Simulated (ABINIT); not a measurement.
TlI:

```
Tl I
1.0
     4.19800    0.00000    0.00000
     0.00000    4.19800    0.00000
     0.00000    0.00000    4.19800
Tl I
1 1
Cartesian
  0.0000 0.0000 0.0000
  2.0990 2.0990 2.0990
```

* Program: ABINIT 10.8.3 (patched build)
* Task: single point
* Functional: PBE
* Potentials or basis: JTH PAW PBE v2.0
* Cutoff: 463 eV
* k mesh: 6 × 6 × 6
* Occupations: fermi-dirac, width 0.05 eV
* Spin: no spin polarisation

On this cell: largest force zero by symmetry; band gap on the k mesh 1.60 eV, indirect (least direct gap 1.97 eV).

The same run follows on a disturbed copy (atoms moved at random, drawn with an rms of 0.05 Å):

```xyz
2
Lattice="4.1980 0.0000 0.0000 0.0000 4.1980 0.0000 0.0000 0.0000 4.1980" Properties=species:S:1:pos:R:3 pbc="T T T"
Tl   -0.0042   -0.0281    0.0252
I     2.0945    2.1189    2.0769
```

Q: What does the disturbed cell give?

A: The energy moves by +0.4 meV/atom; largest force 0.021 eV/Å; band gap on the k mesh 1.60 eV, indirect (least direct gap 1.98 eV).

Forces in eV/Å, atoms in the order of the input:
```
Tl   0.000  0.015 -0.014
I    0.000 -0.015  0.014
```

Caveats: spin-orbit coupling is left out, which as a rule narrows the gap of such compounds by several tenths of an eV.

A k mesh can miss the band edges.

Timing: of two timed runs behind this (PBE single point; inputs of 2 atoms), the shorter needed 16 s of wall time and the longer 74 s, on one thread of Arm Neoverse V1. Launch command: `abinit run.abi > log 2>&1`. The hosts were shared, so the times are rough.
